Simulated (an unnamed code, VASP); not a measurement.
# One calculation of CuO (Tenorite), two programs

```xyz
4
Lattice="2.3447 -1.7134 0.0000 2.3447 1.7134 0.0000 -0.8606 0.0000 5.0594" Properties=species:S:1:pos:R:3 pbc="T T T"
Cu    0.7420   -0.8457    2.5297
Cu    1.1723    0.8457    0.0000
O     1.6421    0.2841    3.8133
O     2.0724   -0.2841    1.2836
```

Alike in both runs: task single point; functional r2SCAN; k mesh 10 × 10 × 5; occupations fermi-dirac, width 0.05 eV; no spin polarisation.

|  | VASP | unnamed code |
| --- | --- | --- |
| version | VASP 6.6.1 | unnamed code |
| potentials or method | VASP PAW PBE potentials, release 64 (Cu, O) | unnamed-code PAW |
| plane-wave cutoff (eV) | 520 | 500 |
| valence electrons in the cell | 34 | 50 |

The unnamed code gave:

```
gap on the k mesh at the Fermi level (eV)       : none
pressure (GPa)                                  : -1.3
largest component of the traceless stress (GPa) : 1.57
rms of the force components (eV/Å)              : 0.424
```

Which values does VASP return?

gap on the k mesh at the Fermi level (eV): none; pressure (GPa): -0.4; largest component of the traceless stress (GPa): 1.27; rms of the force components (eV/Å): 0.435.

Atom by atom the forces differ by 0.024 eV/Å (rms over components). A gap of «none» marks a metal or a gap that the smearing closes. The two sets of potentials don't hold the same shells in valence.

Caveats: the run has no spin polarisation; semilocal functionals often make such compounds metallic where correlation or magnetic order opens a gap, which also shifts bond lengths; the PAW data sets were made with another functional, which shifts forces and pressure a little (VASP); the PAW data sets come from PBE, with cores solved anew for the run's functional, which leaves a small shift of forces and pressure (unnamed code).

Time and hardware:

- unnamed code: 37 s of wall time on 2 threads of an Intel Xeon at 2.5 GHz (Skylake/Cascade Lake), started by `dft run input.yaml --threads 2 --pin off --max-ram 5632MiB --backend cpu --events-out ev --progress --plain --runs-dir out`.

Each time is that of a single run on a host shared with other jobs, which can slow it. A run may also have computed things that aren't shown. The unnamed code was a development build. These times show the scale of the cost.
